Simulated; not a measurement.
**CaF2 with Cu replacing Ca: do the settings matter for the field gradients?**

Cell: a supercell of CaF2 (fluorite type, Fm-3m) built from a measured structure from the Crystallography Open Database (COD), with all atoms left at the host's positions.

Space group Fm-3m (No. 225); a = 10.9240 Å.

| site | Wyckoff | site symmetry | x | y | z |
| --- | --- | --- | --- | --- | --- |
| Cu | 4a | m-3m | 0.0000 | 0.0000 | 0.0000 |
| Ca2 | 24d | m.mm | 0.2500 | 0.2500 | 0.0000 |
| Ca8 | 4b | m-3m | 0.5000 | 0.5000 | 0.5000 |
| F9 | 32f | .3m | 0.1250 | 0.1250 | 0.1250 |
| F12 | 32f | .3m | 0.6250 | 0.3750 | 0.3750 |

One atom of each set is listed; the run and its k-mesh use a cell of 24 atoms with edges of 7.72, 7.72, 7.72 Å.

Reference run. Level of theory: DFT, PBE, plane waves and PAW, scalar-relativistic, collinear spin, 420 eV cutoff, Γ-centred 3×3×3 k-points, Fermi–Dirac smearing 0.01 eV. Start moments as typed (μB): 1 on each Cu, none on the rest.

(1) The input is changed as follows: `scf.occupations.width`: 0.01 → not typed; `scf.occupations.method`: fermi_dirac → tetrahedron; `hamiltonian.xc`: pbe → rpbe. What happens to V_zz (10²¹ V/m²) and η?

Answers

(1) 

```json
{"site": "Cu", "V_zz reference": "0.00", "η reference": "–", "V_zz changed": "0.00", "η changed": "–"}
{"site": "Ca2", "V_zz reference": "0.15", "η reference": "0.92", "V_zz changed": "0.16", "η changed": "0.93"}
{"site": "F9", "V_zz reference": "4.25", "η reference": "0.00", "V_zz changed": "4.17", "η changed": "0.00"}
{"site": "F12", "V_zz reference": "0.23", "η reference": "0.00", "V_zz changed": "0.27", "η changed": "0.00"}
```

The largest change of V_zz is on F9, from 4.25 to 4.17. In per cent, |V_zz| changes by -2 on F (all sites that start above 2). Other sites without a gradient aren't listed. Its pressure is 4 GPa, against 0 GPa in the reference run. SCF iterations: 17 and 22. New warnings: band table not solved further, stability check not made, tetrahedron derivatives may miss energy slope.

On the reference run: The defect repeats with the cell of 24 atoms, so it feels its images: sites between two images don't show the values beside a lone defect, and zeros or small values of η there can come from the images' arrangement. The defect cell has no gap above 0.1 eV on its mesh, so the values can hang on the smearing and the k-mesh. The neighbours have not yet relaxed around the defect (largest force 0.47 eV/Å), so a real crystal will differ.

Cost: of two timed runs behind this (inputs of 24 atoms), the shorter needed 55 s of wall time and the longer 63 s, on one thread of Arm Neoverse V2. Launch command: `dft run input.yaml --threads 1 --pin off --max-ram 3072MiB --backend cpu --events-out ev --progress --plain --runs-dir out`. The machines were shared, so the times are rough. The program was a development build.
